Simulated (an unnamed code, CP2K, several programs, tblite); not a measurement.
Energy against volume for CdGa2Se4 (started from an entry of an open crystallographic database), at fixed shape and fractional coordinates, computed by several methods (PBE and r2SCAN, where shown, with plane waves in the unnamed code); the cell shown is that of r2SCAN. With free coordinates or axes held, a curve is too stiff, and on another method's shape its minimum isn't the method's own volume. It is tetragonal, I-4 (No. 82); a = 5.810 Å, c = 10.830 Å in the conventional setting, 26.11 Å³ an atom. Cd is surrounded by 4 Se at 2.66 Å; Ga is surrounded by 4 Se at 2.42 Å; Se is surrounded by 2 Ga at 2.42 Å and 1 Cd at 2.66 Å. (Simulation; spin polarisation is off.) Energies count from each curve's lowest point; fits are third-order Birch-Murnaghan.

Space group I-4 (No. 82). a = 5.810 Å, b = 5.810 Å, c = 10.830 Å, α = 90.00°, β = 90.00°, γ = 90.00°
```csv
atom,site,symmetry,x,y,z
Cd,2a,-4..,0.0000,0.0000,0.0000
Ga,2c,-4..,0.0000,0.5000,0.2500
Ga,2b,-4..,0.5000,0.5000,0.0000
Se,8g,1,0.2721,0.2633,0.1376
```

light PBE (260 eV, its own mesh), on the shape of the cell shown:
```
V (Å³/atom)  E (meV/atom)
     24.022         88.80
     25.067         66.03
     26.111         41.16
     27.155         19.37
     28.200          0.00
     29.244         40.75
```
The points scatter about a smooth fit, as a low cutoff and a light mesh can make them, so no fit is quoted.

GFN1-xTB (tblite), on the shape of the cell shown, as a cluster of 56 atoms at the zone centre:
```csv
V (Å³/atom),E (meV/atom)
22.978,98.70
24.544,25.19
26.111,0.00
27.678,8.58
29.244,41.11
```
V₀ = 26.42 Å³ an atom and B₀ = 54 GPa.

PBE/SZV (CP2K), on the shape of the cell shown:
```
V (Å³/atom)  E (meV/atom)
     22.978        306.86
     24.544        152.94
     26.111         62.05
     27.678         14.48
     29.244          0.00
```
The lowest point is an end point, so the minimum isn't bracketed.

Problem. GFN2-xTB (tblite), on the shape of the cell shown, as a cluster of 56 atoms at the zone centre, gives

| V (Å³/atom) | E (meV/atom) |
| --- | --- |
| 22.978 | 139.62 |
| 24.544 | 55.64 |
| 26.111 | 13.17 |
| 27.678 | 0.00 |
| 29.244 | 8.01 |

What equilibrium volume and bulk modulus follow?

Solution. V₀ = 27.78 Å³ an atom and B₀ = 37 GPa.

PBE, on the shape of its own relaxed cell:

| V (Å³/atom) | E (meV/atom) |
| --- | --- |
| 25.383 | 17.30 |
| 26.193 | 4.06 |
| 27.004 | 0.00 |
| 27.814 | 3.68 |
| 28.624 | 13.90 |

V₀ = 27.00 Å³ an atom and B₀ = 51 GPa.

Wall-clock times, where recorded: PBE single point in the unnamed code (11 runs, 7 atoms), 0.93 to 14 s each on 2 threads. They ran on Intel Xeon Platinum 8375C (Ice Lake). Each time covers all that its run computed. The hosts were shared, so the times are rough. The unnamed code was a development build.
